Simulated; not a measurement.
NaWO$_{3}$: clamped-ion strain scan

Method: DFT PBE, scalar-relativistic, plane waves, PAW. Cutoff 420 eV, Γ-centred 12×12×12 k-points, Gaussian smearing of 0.15 eV. Spin–orbit coupling is left out, which can shift energies with elements as heavy as these. No spin polarisation. Energies are free energies at this smearing, counted from the undisturbed cell; pressure is positive in compression.

The undisturbed cell (as given, not relaxed at this level; it stands at 10.3 GPa, and it needn't be the usual structure):

```yaml
crystal:
  lattice:
    - [3.85000, 0.00000, 0.00000]
    - [0.00000, 3.85000, 0.00000]
    - [0.00000, 0.00000, 3.85000]
  atoms:
    - { symbol: Na, position: [0.00000, 0.00000, 0.00000] }
    - { symbol: W, position: [0.50000, 0.50000, 0.50000] }
    - { symbol: O, position: [0.50000, 0.50000, 0.00000] }
    - { symbol: O, position: [0.00000, 0.50000, 0.50000] }
    - { symbol: O, position: [0.50000, 0.00000, 0.50000] }
```

The cell is strained by ε times the Voigt pattern (0, 1, 0, 0, 0, 0) (xx, yy, zz, yz, xz, xy; engineering shear) with fractional coordinates fixed. The cell is metallic on the mesh throughout. At 10 GPa the given cell is far from its own equilibrium, so these figures belong to a strongly strained crystal.

```tsv
ε	ΔE (meV/atom)
-0.0200	23.4
-0.0100	9.5
0.0000	0.0
0.0150	-6.8
```

Q: Predict the pressure (GPa) at each point.

A:
```tsv
ε	pressure (GPa)
-0.0200	15.9
-0.0100	13.0
0.0000	10.3
0.0150	6.8
```

Symmetry holds off the tilts and polar distortions that many cubic perovskites undergo.

Cost: 4 of the runs behind this (PBE single point; inputs of 5 atoms) needed 6.2 to 19 s of wall time each, on one thread (processor not recorded). Launch command: `dft run input.yaml --threads 1 --pin off --max-ram 1228MiB --backend cpu --events-out ev --progress --plain --runs-dir out`. The program was a development build.
